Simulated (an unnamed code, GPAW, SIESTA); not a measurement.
B2Ru: programs and potentials compared

```xyz
6
Lattice="2.8650 0.0000 0.0000 0.0000 4.6450 0.0000 0.0000 0.0000 4.0450" Properties=species:S:1:pos:R:3 pbc="T T T"
Ru    1.4325    2.3225    0.6100
Ru    0.0000    0.0000    3.4350
B     1.4325    3.2097    2.5848
B     1.4325    1.4353    2.5848
B     0.0000    0.8872    1.4602
B     0.0000    3.7578    1.4602
```

Alike in all runs: task single point; functional PBEsol; k mesh 9 × 6 × 7; occupations fermi-dirac, width 0.05 eV; no spin polarisation; no spin-orbit coupling. Pressure is positive in compression and, in plane waves, holds the error of the finite cutoff.

```tsv
program and potentials	plane-wave cutoff (eV)	notes	pressure (GPa)	largest force (eV/Å)
GPAW, PAW data sets generated for this functional	800	-	-4.73	0.476
unnamed code, all-electron LAPW, scalar-relativistic	-	-	-4.79	0.485
SIESTA, files PseudoDojo sr-pbesol-0.4.1-standard, DZP (energy shift 0.003 Ry; two zetas on semicore shells)	-	atomic basis	-0.88	0.620
```

Force on atom 3 (B), eV/Å:

```
                                                                                      program and potentials      x      y       z
                                                           GPAW, PAW data sets generated for this functional  0.000  0.462  -0.115
                                                             unnamed, all-electron LAPW, scalar-relativistic  0.000  0.471  -0.117
SIESTA, files PseudoDojo sr-pbesol-0.4.1-standard, DZP (energy shift 0.003 Ry; two zetas on semicore shells)  0.000  0.616   0.073
```

The pressure spans -4.79 (unnamed code, all-electron LAPW, scalar-relativistic) to -0.88 GPa (SIESTA, files PseudoDojo sr-pbesol-0.4.1-standard, DZP (energy shift 0.003 Ry; two zetas on semicore shells)), with all-electron results at -4.79. Rows in atomic bases carry the error of their basis and grid, which can be large.

Differences between rows come from potentials, basis sets and numerical settings, since the functional is the same but for its coding. Runs on potential files found faulty are left out.

Wall time with 6 atoms in the input: PBEsol single point in the unnamed code, 23 s on 4 threads of Arm Neoverse V1. The hosts were shared, and the unnamed code was a development build.
